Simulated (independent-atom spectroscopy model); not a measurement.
# Simulated characterisation of SnIr

Density 13.368 g/cm³ (from a cell in the Crystallography Open Database); formula mass 311 g/mol; mass fractions Sn 38.2 %, Ir 61.8 %.

**Photoelectron survey.** Simulated without chemical shifts from Dirac-Slater cross sections, dipole angular factors and TPP-2M paths; analyser transmission is flat. The TPP-2M gap parameter is set to 0, which shortens the paths if the solid is an insulator. Listed are full shells bound by more than 14 eV, with kinetic energy above 150 eV and area above 1 % of the strongest (a doublet is listed only if both partners pass the cuts on binding and kinetic energy, and then whole if its stronger partner passes 1 %); Auger lines and the 2s levels of N, O and F are left out, and shallow levels are bands in real solids.

Conditions: photon energy 1486.7 eV, 90° between source and analyser.

Peaks as binding energy (eV) (assignment, relative intensity): 23.9 (Sn 4d5/2, 14.6), 24.9 (Sn 4d3/2, 10.3), 48.0 (Ir 5p3/2, 9.5), 60.8 (Ir 4f7/2, 66.6), 63.0 (Ir 5p1/2, 4.1), 63.8 (Ir 4f5/2, 52.3), 83.6 (Sn 4p, 25.6), 95.2 (Ir 5s, 4.4), 137.1 (Sn 4s, 7.8), 296.3 (Ir 4d5/2, 85.6), 311.9 (Ir 4d3/2, 57.3), 484.9 (Sn 3d5/2, 100.0), 493.2 (Sn 3d3/2, 68.8), 495.8 (Ir 4p3/2, 40.3), 577.8 (Ir 4p1/2, 14.4), 691.1 (Ir 4s, 12.6), 714.6 (Sn 3p3/2, 57.7), 756.5 (Sn 3p1/2, 27.0), 884.7 (Sn 3s, 18.5).

**Photon attenuation.** Calculated by the mixture rule from the Elam, Ravel and Sieber tables (narrow beam).

```
hν (keV)  μ/ρ (cm²/g)  half-value layer (mm)  photo (%)  coherent (%)  incoherent (%)
    2.66         1879               0.000276       99.5           0.5             0.0
      10        120.2                0.00431       96.7           3.2             0.0
      20        53.44                0.00970       96.5           3.4             0.1
      40        14.83                 0.0350       94.7           4.7             0.7
    71.4        3.226                  0.161       88.1           8.6             3.3
      80        6.464                 0.0802       94.8           3.5             1.6
     200       0.6578                  0.788       78.8           7.0            14.3
     254       0.3898                   1.33       69.8           7.6            22.6
     300       0.2805                   1.85       62.4           7.7            29.9
     356       0.2071                   2.50       54.2           7.6            38.2
```

**X-ray optical constants.** Calculated from Henke scattering factors for independent atoms, n = 1 − δ + iβ; rough below about 100 eV and near edges. The attenuation length counts photoabsorption alone, and no critical angle is given where β exceeds 0.3 δ.

```
hν (eV)          δ          β  attenuation length (μm)  critical angle (°)
  91.84  7.590e-02  6.706e-02                   0.0160                   –
  183.3  1.582e-02  7.944e-03                   0.0678                   –
    274  7.899e-03  6.474e-03                   0.0556                   –
    667  2.503e-03  2.095e-03                   0.0706                   –
  676.8  2.462e-03  2.024e-03                   0.0720                   –
 2293.2  3.209e-04  1.430e-04                    0.301                   –
 2984.3  2.160e-04  6.837e-05                    0.484                   –
   3230  1.878e-04  5.370e-05                    0.569                1.11
 9251.7  2.539e-05  2.047e-06                     5.21               0.408
12398.4  1.388e-05  1.298e-06                     6.13               0.302
```

The total electron density is 3.29 per Å³.

**X-ray fluorescence.** Simulated primary fluorescence of a thick homogeneous sample (Sherman equation, xraylib cascade cross sections); no secondary enhancement or detector response. Only a fixed set of main lines is modelled (Kα, Kβ; from Sc Lℓ, Lη, Lα, Lβ1-4,6,15, Lγ1-3; from Gd Mα and Mβ, which are rough), and Siegbahn partners within 80 eV are merged at their weighted mean. Lines under 1 keV or 0.3 % are left out.

Conditions: 59.54 keV photons, incidence 30°, take-off 60° from the surface.

| energy (keV) | assignment | relative intensity | depth (μm) |
| --- | --- | --- | --- |
| 9.167 | Ir Lα1,2 | 5.6 | 4.1 |
| 10.510 | Ir Lβ4 | 1.3 | 5.7 |
| 10.708 | Ir Lβ1 | 4.6 | 5.9 |
| 10.868 | Ir Lβ3 | 1.7 | 6.1 |
| 10.919 | Ir Lβ2,15 | 1.6 | 6.2 |
| 12.513 | Ir Lγ1 | 0.74 | 4.9 |
| 12.924 | Ir Lγ3 | 0.31 | 4.2 |
| 25.044 | Sn Kα2 | 52.5 | 17 |
| 25.271 | Sn Kα1 | 100.0 | 17 |
| 28.471 | Sn Kβ1,3 | 35.3 | 21 |
| 29.111 | Sn Kβ2 | 6.9 | 22 |

The depth is the 1/e sampling depth of each line in this geometry.
